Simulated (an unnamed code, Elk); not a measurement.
## Ba: Fourier components of the all-electron density

```
Ba
1.0
     2.20432   -3.99886    0.00000
     2.20432    3.99886    0.00000
     0.00000    0.00000    7.43051
Ba
2
Direct
  0.64960 0.35040 0.25000
  0.35040 0.64960 0.75000
```

Atoms are numbered in the order listed.

The cell is the one relaxed in the Materials Project (mp-1058581), not relaxed further here; entries there can be hypothetical.

Spin–orbit coupling is left out, though it moves levels of the heavy atoms by tenths of an eV or more.

All numbers below come from DFT, PBE, all-electron APW+lo, Dirac cores, scalar-relativistic bands (Elk 11.2.3 with local patches).

Sampling and basis: a Γ-centred 8×8×4 k mesh, Fermi–Dirac smearing of 0.0272 eV, R·Kmax = 8 on the mean sphere radius, lmax = 10, no spin polarisation; Elk's stock basis has no local orbital for empty d or f shells, so empty levels can lie too high; the unnamed code's LAPW agrees with Elk's plain run of this crystal in finding no gap (where the two part, Elk's levels and gaps are left out).

|F| is in electrons for the cell listed above (2 atoms), for atoms at rest (no thermal factor, no anomalous dispersion); h k l refer to that cell's reciprocal vectors, one member of each set of equal d and |F|.

**Question.** Which of the first 20 sets of reflections (by falling d) are absent or weaker than 0.005 e?

**Answer.** 0 0 1, 0 0 3, 1 1 -1.

**Question.** List the first reflections with d and |F|.

**Answer.** 
```json
{"h k l": "0 0 1", "count": "2", "d (Å)": "7.4305", "sin θ/λ (1/Å)": "0.067", "F modulus (e)": "0.00"}
{"h k l": "1 -1 0", "count": "2", "d (Å)": "3.9989", "sin θ/λ (1/Å)": "0.125", "F modulus (e)": "30.09"}
{"h k l": "0 1 0", "count": "4", "d (Å)": "3.8609", "sin θ/λ (1/Å)": "0.130", "F modulus (e)": "58.01"}
{"h k l": "0 0 2", "count": "2", "d (Å)": "3.7153", "sin θ/λ (1/Å)": "0.135", "F modulus (e)": "97.73"}
{"h k l": "1 -1 1", "count": "4", "d (Å)": "3.5213", "sin θ/λ (1/Å)": "0.142", "F modulus (e)": "92.21"}
{"h k l": "0 1 -1", "count": "8", "d (Å)": "3.4260", "sin θ/λ (1/Å)": "0.146", "F modulus (e)": "77.76"}
{"h k l": "1 -1 2", "count": "4", "d (Å)": "2.7218", "sin θ/λ (1/Å)": "0.184", "F modulus (e)": "27.80"}
{"h k l": "1 0 -2", "count": "8", "d (Å)": "2.6771", "sin θ/λ (1/Å)": "0.187", "F modulus (e)": "53.68"}
{"h k l": "0 0 3", "count": "2", "d (Å)": "2.4768", "sin θ/λ (1/Å)": "0.202", "F modulus (e)": "0.00"}
{"h k l": "2 -1 0", "count": "4", "d (Å)": "2.2813", "sin θ/λ (1/Å)": "0.219", "F modulus (e)": "82.30"}
{"h k l": "1 1 0", "count": "2", "d (Å)": "2.2043", "sin θ/λ (1/Å)": "0.227", "F modulus (e)": "85.75"}
{"h k l": "2 -1 -1", "count": "8", "d (Å)": "2.1808", "sin θ/λ (1/Å)": "0.229", "F modulus (e)": "27.04"}
{"h k l": "1 1 -1", "count": "4", "d (Å)": "2.1133", "sin θ/λ (1/Å)": "0.237", "F modulus (e)": "0.00"}
{"h k l": "1 -1 3", "count": "4", "d (Å)": "2.1056", "sin θ/λ (1/Å)": "0.237", "F modulus (e)": "80.43"}
{"h k l": "1 0 -3", "count": "8", "d (Å)": "2.0847", "sin θ/λ (1/Å)": "0.240", "F modulus (e)": "67.96"}
{"h k l": "2 -2 0", "count": "2", "d (Å)": "1.9994", "sin θ/λ (1/Å)": "0.250", "F modulus (e)": "67.56"}
{"h k l": "1 -2 2", "count": "8", "d (Å)": "1.9440", "sin θ/λ (1/Å)": "0.257", "F modulus (e)": "77.84"}
{"h k l": "2 -2 1", "count": "4", "d (Å)": "1.9308", "sin θ/λ (1/Å)": "0.259", "F modulus (e)": "47.43"}
{"h k l": "0 2 0", "count": "4", "d (Å)": "1.9305", "sin θ/λ (1/Å)": "0.259", "F modulus (e)": "24.89"}
{"h k l": "1 1 2", "count": "4", "d (Å)": "1.8958", "sin θ/λ (1/Å)": "0.264", "F modulus (e)": "81.28"}
```

**Question.** What is F(000)?

**Answer.** The number of electrons in the cell, 112.

Wall-clock times with 2 atoms in the input: unnamed code, 24 s, on one thread (processor not recorded). The unnamed code was a development build.
